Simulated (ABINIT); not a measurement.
# ZrS (Fm-3m) in ABINIT: notebook

The runs below take ZrS through equation of state, with PBEsol, BLYP, AM05.

Program: ABINIT 10.8.3 (patched build). These are calculated values, not measurements. Logs are shortened: lines on timing, memory, paths and dates and some standing lists are left out, and cuts for length are marked. The log counts tension as positive stress, the text compression.

**1. Starting point**

Symmetry: Fm-3m, No. 225, cubic system. The conventional cell has a = 5.250 Å, b = 5.250 Å, c = 5.250 Å, α = 90.00°, β = 90.00°, γ = 90.00°. Zr (site symmetry m-3m) has 6 S at 2.62 Å as nearest neighbours. S (site symmetry m-3m) is surrounded by 6 Zr at 2.62 Å.

**2. Equation of state, PBEsol**

File run.abi:

```
# Datasets: one volume each
ndtset 7
getwfk -1
scalecart1 3*0.9795861087
scalecart2 3*0.9864848297
scalecart3 3*0.9932883884
scalecart4 3*1.0000000000
scalecart5 3*1.0066227096
scalecart6 3*1.0131594038
scalecart7 3*1.0196128224

# Pseudopotentials
pp_dirpath "./"
pseudos "Zr.GGA_PBE-JTH.xml, S.GGA_PBE-JTH.xml"

# Structure
acell 3*1.0 Angstrom
rprim
     0.0000000000     2.6250000000     2.6250000000
     2.6250000000     0.0000000000     2.6250000000
     2.6250000000     2.6250000000     0.0000000000
ntypat 2
znucl 40 16
natom 2
typat 1 2
xred
     0.0000000000     0.0000000000     0.0000000000
     0.5000000000     0.5000000000     0.5000000000

# Plane-wave basis
ecut 24.0
pawecutdg 46.0
pawxcdev 0

# k points
kptopt 1
ngkpt 9 9 9
nshiftk 1
shiftk 0.0 0.0 0.0

# Exchange and correlation
ixc -116133

# Bands and occupations
nband 13
occopt 3
tsmear 0.05 eV

# SCF cycle
nstep 100
tolvrs 1.0e-9

# Output
iomode 3
prtwf 1
prtden 0
prteig 0
prtebands 0
enunit 2
```

Potentials or basis: JTH PAW PBE v2.0.

On the command line:

```sh
$ abinit run.abi > log 2>&1
```

run.abo:

```text
.Version 10.8.3 of ABINIT
 DATASET    1 : space group Fm -3 m (#225); Bravais cF (face-center cubic)
================================================================================
 Values of the parameters that define the memory need for DATASET  1.
     intxc =       0    ionmov =       0      iscf =      17    lmnmax =      18
     lnmax =       6     mgfft =      32  mpssoang =       3    mqgrid =    3001
     natom =       2  nloc_mem =       2    nspden =       1   nspinor =       1
    nsppol =       1      nsym =      48    n1xccc =       1    ntypat =       2
    occopt =       3   xclevel =       2
       mpw =        1311          nfft =       32768          nkpt =          35
 PAW method is used; the additional fine FFT grid is defined by:
   mgfftf=        45    nfftf =     91125
================================================================================
================================================================================
[... 71 lines left out ...]
 DATASET    7 : space group Fm -3 m (#225); Bravais cF (face-center cubic)
================================================================================
 Values of the parameters that define the memory need for DATASET  7.
     intxc =       0    ionmov =       0      iscf =      17    lmnmax =      18
     lnmax =       6     mgfft =      32  mpssoang =       3    mqgrid =    3001
     natom =       2  nloc_mem =       2    nspden =       1   nspinor =       1
    nsppol =       1      nsym =      48    n1xccc =       1    ntypat =       2
    occopt =       3   xclevel =       2
       mpw =        1469          nfft =       32768          nkpt =          35
 PAW method is used; the additional fine FFT grid is defined by:
   mgfftf=        45    nfftf =     91125
================================================================================
================================================================================

--------------------------------------------------------------------------------
------------- Echo of variables that govern the present computation ------------
--------------------------------------------------------------------------------
 -outvars: echo values of preprocessed input variables --------
            acell      1.8897261259E+00  1.8897261259E+00  1.8897261259E+00 Bohr
              amu      9.12240000E+01  3.20660000E+01
             ecut      2.40000000E+01 Hartree
           enunit           2
           getwfk          -1
              ixc     -116133
           jdtset        1    2    3    4    5    6    7
         kptrlatt        9    0    0      0    9    0      0    0    9
          kptrlen1     6.18483760E+01
          kptrlen2     6.22839422E+01
          kptrlen3     6.27135003E+01
          kptrlen4     6.31372530E+01
          kptrlen5     6.35553927E+01
          kptrlen6     6.39681016E+01
          kptrlen7     6.43755527E+01
            natom           2
[... 113 lines left out ...]
 getcut: wavevector=  0.0000  0.0000  0.0000  ngfft=  45  45  45
         ecut(hartree)=     46.000   => boxcut(ratio)=   2.09712

--- Pseudopotential description ------------------------------------------------
- pspini: atom type   1  psp file is ./Zr.GGA_PBE-JTH.xml
 Pseudopotential format is: paw10
 basis_size (lnmax)=  6 (lmn_size= 18), orbitals=   0   0   1   1   2   2
 Spheres core radius: rc_sph= 2.22030268
 Shapefunction is BESSEL type: shapef(r,l)=aa(1,l)*jl(q(1,l)*r)+aa(2,l)*jl(q(2,l)*r)
 Radius for shape functions =  2.22030268
 Compensation charge density is not taken into account in XC energy/potential

- pspini: atom type   2  psp file is ./S.GGA_PBE-JTH.xml
 Pseudopotential format is: paw10
 basis_size (lnmax)=  4 (lmn_size=  8), orbitals=   0   0   1   1
 Spheres core radius: rc_sph= 1.90380259
 Shapefunction is SIN type: shapef(r)=[sin(pi*r/rshp)/(pi*r/rshp)]**2
 Radius for shape functions =  1.40128485
 Compensation charge density is not taken into account in XC energy/potential

   3.39016344E+02                                ecore*ucvol(ha*bohr**3)
--------------------------------------------------------------------------------

================================================================================

--- !BeginCycle
iteration_state: {dtset: 1, }
solver: {iscf: 17, nstep: 100, nline: 4, wfoptalg: 10, }
tolerances: {tolvrs: 1.00E-09, }
...
[... 1257 lines left out ...]
-Cartesian components of stress tensor (GPa)         [Pressure= -1.2589E+01 GPa]
- sigma(1 1)=  1.25887436E+01  sigma(3 2)=  0.00000000E+00
- sigma(2 2)=  1.25887436E+01  sigma(3 1)=  0.00000000E+00
- sigma(3 3)=  1.25887436E+01  sigma(2 1)=  0.00000000E+00

== END DATASET(S) ==============================================================
================================================================================

 -outvars: echo values of variables after computation  --------
            acell      1.8897261259E+00  1.8897261259E+00  1.8897261259E+00 Bohr
           etotal1    -5.7920406953E+01
           etotal2    -5.7920474498E+01
           etotal3    -5.7920047004E+01
           etotal4    -5.7919176596E+01
           etotal5    -5.7917911459E+01
           etotal6    -5.7916296059E+01
           etotal7    -5.7914367549E+01
            fcart1    -0.0000000000E+00 -0.0000000000E+00 -0.0000000000E+00
                      -0.0000000000E+00 -0.0000000000E+00 -0.0000000000E+00
            fcart2    -0.0000000000E+00 -0.0000000000E+00 -0.0000000000E+00
                      -0.0000000000E+00 -0.0000000000E+00 -0.0000000000E+00
            fcart3    -0.0000000000E+00 -0.0000000000E+00 -0.0000000000E+00
                      -0.0000000000E+00 -0.0000000000E+00 -0.0000000000E+00
            fcart4    -0.0000000000E+00 -0.0000000000E+00 -0.0000000000E+00
                      -0.0000000000E+00 -0.0000000000E+00 -0.0000000000E+00
            fcart5    -0.0000000000E+00 -0.0000000000E+00 -0.0000000000E+00
                      -0.0000000000E+00 -0.0000000000E+00 -0.0000000000E+00
[... 38 lines left out ...]
                       0.0000000000E+00  0.0000000000E+00  0.0000000000E+00
           xangst1     0.0000000000E+00  0.0000000000E+00  0.0000000000E+00
                       2.5714135353E+00  2.5714135353E+00  2.5714135353E+00
           xangst2     0.0000000000E+00  0.0000000000E+00  0.0000000000E+00
                       2.5895226780E+00  2.5895226780E+00  2.5895226780E+00
           xangst3     0.0000000000E+00  0.0000000000E+00  0.0000000000E+00
                       2.6073820195E+00  2.6073820195E+00  2.6073820195E+00
           xangst4     0.0000000000E+00  0.0000000000E+00  0.0000000000E+00
                       2.6250000000E+00  2.6250000000E+00  2.6250000000E+00
           xangst5     0.0000000000E+00  0.0000000000E+00  0.0000000000E+00
                       2.6423846127E+00  2.6423846127E+00  2.6423846127E+00
           xangst6     0.0000000000E+00  0.0000000000E+00  0.0000000000E+00
                       2.6595434350E+00  2.6595434350E+00  2.6595434350E+00
           xangst7     0.0000000000E+00  0.0000000000E+00  0.0000000000E+00
                       2.6764836588E+00  2.6764836588E+00  2.6764836588E+00
             xred      0.0000000000E+00  0.0000000000E+00  0.0000000000E+00
                       5.0000000000E-01  5.0000000000E-01  5.0000000000E-01
 Calculation completed.
```

Wall time 2.1 min (1 thread of Arm Neoverse V2, shared host); peak memory 0.16 GiB.

What came out:

```
Equilibrium volume                      : 17.23 Å³/atom
Bulk modulus                            : 149 GPa
Pressure derivative of the bulk modulus : 4.5
```

Energy against volume, from the lowest point:
| volume (Å³/atom) | energy (meV/atom) |
| --- | --- |
| 17.003 | 0.92 |
| 17.364 | 0.00 |
| 17.726 | 5.82 |
| 18.088 | 17.66 |
| 18.450 | 34.87 |
| 18.811 | 56.85 |
| 19.173 | 83.09 |

Caveat: pressures at fixed basis lie under the slope of the energies; the PAW data sets were made with another functional, which shifts forces and pressure a little.

**3. Equation of state, BLYP**

Edit run.abi of step 2 so:

```diff
@@ -41,3 +41,3 @@
 # Exchange and correlation
-ixc -116133
+ixc -106131
```

Potentials or basis: JTH PAW PBE v2.0.

On the command line:

```sh
$ abinit run.abi > log 2>&1
```

Run time: 2 min. Hardware: 1 thread of Arm Neoverse V2, shared host; peak memory 0.16 GiB.

Results (log left out):

| Quantity | Value |
| --- | --- |
| Equilibrium volume | 18.88 Å³/atom |
| Bulk modulus | 115 GPa |
| Pressure derivative of the bulk modulus | 4.5 |

Energy against volume, from the lowest point:
```
volume (Å³/atom)  energy (meV/atom)
          17.003              81.48
          17.364              51.11
          17.726              28.51
          18.088              12.93
          18.450               3.64
          18.811               0.00
          19.173               1.45
```

Caveat: pressures at fixed basis lie under the slope of the energies; the PAW data sets were made with another functional, which shifts forces and pressure a little.

**4. Equation of state, AM05**

Edit run.abi of step 3 so:

```diff
@@ -41,3 +41,3 @@
 # Exchange and correlation
-ixc -106131
+ixc -120135
```

On the command line:

```sh
$ abinit run.abi > log 2>&1
```

Wall time 2.1 min (1 thread of Arm Neoverse V2, shared host); peak memory 0.16 GiB.

It converged, with:

| Quantity | Value |
| --- | --- |
| Equilibrium volume | 17.16 Å³/atom |
| Bulk modulus | 148 GPa |
| Pressure derivative of the bulk modulus | 4.5 |

Energy against volume, from the lowest point:
```
volume (Å³/atom)  energy (meV/atom)
          17.003               0.00
          17.364               0.41
          17.726               7.41
          18.088              20.28
          18.450              38.38
          18.811              61.13
          19.173              88.02
```

Caveat: pressures at fixed basis lie under the slope of the energies; the PAW data sets were made with another functional, which shifts forces and pressure a little.

**5. Summary**

```csv
level,V0 of scaled cells (Å³/atom),B0 (GPa)
PBEsol,17.23,149
BLYP,18.88,115
AM05,17.16,148
```

Alike in all rows: task equation of state; potentials or basis JTH PAW PBE v2.0; no spin polarisation; cell as given; k mesh 9 × 9 × 9; cutoff (eV) 653; smearing fermi-dirac 0.05 eV.

Caveats: pressures at fixed basis lie under the slope of the energies; the PAW data sets were made with another functional, which shifts forces and pressure a little.

Absolute energies hang on the potentials; compare differences alone.
